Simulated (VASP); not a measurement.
Wanted: the native input for a VASP 6.6.1 run.

| Quantity | Value |
| --- | --- |
| Task | Berry-phase polarisation |
| Functional | r2SCAN |
| Dispersion | D3(BJ) |
| Potentials or basis | VASP PAW PBE potentials, release 64 (Tl_d, Cl) |
| Cutoff | 600 eV |
| k mesh | 7 × 7 × 7 |
| Occupations | tetrahedron |
| Spin | no spin polarisation |
| Further INCAR settings | ALGO = VeryFast; EDIFF = 1e-06; NBANDS = 34 |

The structure of TlCl lies in POSCAR:

```
TlCl
1.0
    3.8340000000      0.0000000000      0.0000000000
    0.0000000000      3.8340000000      0.0000000000
    0.0000000000      0.0000000000      3.8340000000
Tl Cl
1 1
Cartesian
    0.0000000000      0.0000000000      0.0000000000
    1.9170000000      1.9170000000      1.9170000000
```

One way to write it, as run:

INCAR

```
SYSTEM = TlCl
PREC = Accurate
ENCUT = 600
EDIFF = 1E-6
ISMEAR = -5
SIGMA = 0.05
LREAL = .False.
LASPH = .True.
NELM = 80
ALGO = VeryFast
ISIF = 2
LWAVE = .False.
LCHARG = .False.
METAGGA = R2SCAN
LMIXTAU = .True.
IVDW = 12
VDW_S6 = 1.0
VDW_S8 = 0.78981345
VDW_A1 = 0.49484001
VDW_A2 = 5.73083694
LCALCPOL = .True.
NBANDS = 34
```

KPOINTS

```
regular mesh
0
Gamma
  7 7 7
  0 0 0
```

Potentials or basis: VASP PAW PBE potentials, release 64 (Tl_d, Cl).

Launch:

```bash
$ cat potpaw_PBE.64/Tl_d/POTCAR potpaw_PBE.64/Cl/POTCAR > POTCAR
$ mpirun -np 1 vasp_std > vasp.out
```

It gave:

- Dispersion energy per atom: -0.118 eV

Wall time 120 s on 1 thread of Intel(R) Xeon(R) 6975P-C (Granite Rapids), with other jobs on the host, peak memory 0.25 GiB.
